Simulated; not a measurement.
Straining TiCo

All numbers below come from DFT PBEsol, scalar-relativistic, plane waves, PAW. Settings: 420 eV cutoff, 18×18×18 k-mesh, Gaussian smearing of 0.10 eV, collinear spin.

Reference structure (relaxed):

```yaml
crystal:
  lattice:
    - [2.93851, 0.00000, 0.00000]
    - [0.00000, 2.93851, 0.00000]
    - [0.00000, 0.00000, 2.93851]
  atoms:
    - { symbol: Ti, position: [0.00000, 0.00000, 0.00000] }
    - { symbol: Co, position: [0.50000, 0.50000, 0.50000] }
```

Deformation: biaxial strain in the a-b plane, with the length and tilt of c and the atoms relaxed, all within the symmetry that the strain leaves. Energies are extrapolated to zero smearing. On this cell's mesh the reference holds a stress of up to 0.46 GPa.

```tsv
strain (%)	ΔE (meV/atom)	a (Å)	b (Å)	c (Å)	moment (μB/cell)
-3.0	11.0	2.850	2.850	3.067	0.43
-2.0	5.4	2.880	2.880	3.027	0.51
-1.0	2.0	2.909	2.909	2.982	0.66
+0.0	0.0	2.939	2.939	2.939	0.74
+1.0	1.7	2.968	2.968	2.910	0.73
+2.0	7.2	2.997	2.997	2.873	0.66
```

Task: Does one stiffness describe the whole range?

Result: No: the innermost pair of points gives (1/V) d²E/dε² = 473 GPa and a cubic fit over all points 392 GPa, so terms beyond the third order count over this range.

Task: How does the free axis c answer a small strain?

Result: Between the innermost points its strain is -1.22 times the applied one.

Cost: 6 runs of about 12 core-minutes in all, on Intel Xeon 6975P-C (Granite Rapids) (shared hosts).